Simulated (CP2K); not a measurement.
Crystal: SbAs.

```
CELL_PARAMETERS angstrom
4.39571 0.00000 0.00000
2.51574 3.60463 0.00000
2.51574 1.31207 3.35736
ATOMIC_POSITIONS crystal
Sb 0.77090 0.77090 0.77090
As 0.22910 0.22910 0.22910
```

The cell is a database's computed one.

Program: CP2K 2026.2. Alike in all runs: task band structure; no spin polarisation; cell as given; k mesh 8 × 8 × 8.

**Question.** Order these runs on this cell by their pressure, lowest first.
A. level r2SCAN; potentials or basis POTENTIAL_UZH Sb GTH-SCAN-q5, As GTH-SCAN-q5; TZVP-MOLOPT-SCAN-GTH basis; smearing fermi-dirac 0.0259 eV; EPS_DEFAULT 1.0E-9; NGRIDS 4; points a segment of the path (NPOINTS) 10; bands added on the path 6; CUTOFF of the grids 675 Ry
B. level LDA; potentials or basis GTH_POTENTIALS Sb GTH-PADE-q5, As GTH-PADE-q5; TZVP-MOLOPT-PBE-GTH basis; smearing fermi-dirac 0.1 eV; EPS_DEFAULT 1.0E-10; NGRIDS 5; points a segment of the path (NPOINTS) 10; bands added on the path 6; CUTOFF of the grids 450 Ry
C. level PBEsol; potentials or basis POTENTIAL_UZH Sb GTH-PBE-q5, As GTH-PBE-q5; TZVP-MOLOPT-PBE-GTH basis; smearing fermi-dirac 0.01 eV; EPS_DEFAULT 1.0E-10; NGRIDS 5; points a segment of the path (NPOINTS) 6; bands added on the path 2; CUTOFF of the grids 450 Ry

**Answer.** B (-2.8 GPa), A (-1.0 GPa), C (0.6 GPa).

Caveats: the basis of atomic orbitals isn't converged, which shifts pressures, moduli and gaps; the potentials were made for another functional, which shifts forces and pressure (some runs).

Runs at the PBE level aren't shown here.

Wall time of the runs with 2 atoms in the input: LDA band structure, 22 s; PBEsol band structure, 23 s; r2SCAN band structure, 36 s. They ran on 2 threads of Arm Neoverse N1. Launch command: `OMP_NUM_THREADS=2 cp2k.psmp -i sbas_bands.inp -o sbas_bands.out`. Each time covers all that its run computed. The hosts were shared, so the times are rough.
